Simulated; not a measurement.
A plane-wave DFT run (scalar-relativistic PAW potentials unless the input names others): input and command.

```yaml
crystal:
  lattice:
    - [3.14201178, 0.0, 0.0]
    - [0.0, 3.2729289375, 0.0]
    - [0.0, 0.0, 3.2729289375]
  atoms:
    - { symbol: Zr, position: [0.5, 0.5, 0.5] }
    - { symbol: Os, position: [0.0, 0.0, 0.0] }
basis:
  ecutwfc: "400 K"
kpoints:
  mp_grid: { grid: [18, 18, 18] }
hamiltonian:
  xc: r2scan
scf:
  occupations: { method: gaussian, width: 0.15 }
  max_iter: 100
output:
  forces: true
  eigenvalues: true
  stress: true
```

```bash
dft run input.yaml --threads 1 --pin off --max-ram 2560MiB --backend cpu --events-out ev --progress --plain --runs-dir out
```

Problem. Will this input run?

Solution. The program refuses it, because of a cutoff in the wrong unit (basis.ecutwfc: 500 → "400 K"). With the sound run's settings it is accepted.

Abridged log:
```
Error: inconsistent input (basis.ecutwfc, kpoints): the smallest per-k basis holds n_pw = 0 plane waves (k-point 1, counted from 0 among those solved) but the deck needs at least 15 band(s) per channel, and no run solves more bands than the smallest per-k basis has plane waves; raise basis.ecutwfc until the smallest per-k basis, which caps the automatic band count, holds at least 15 plane waves
```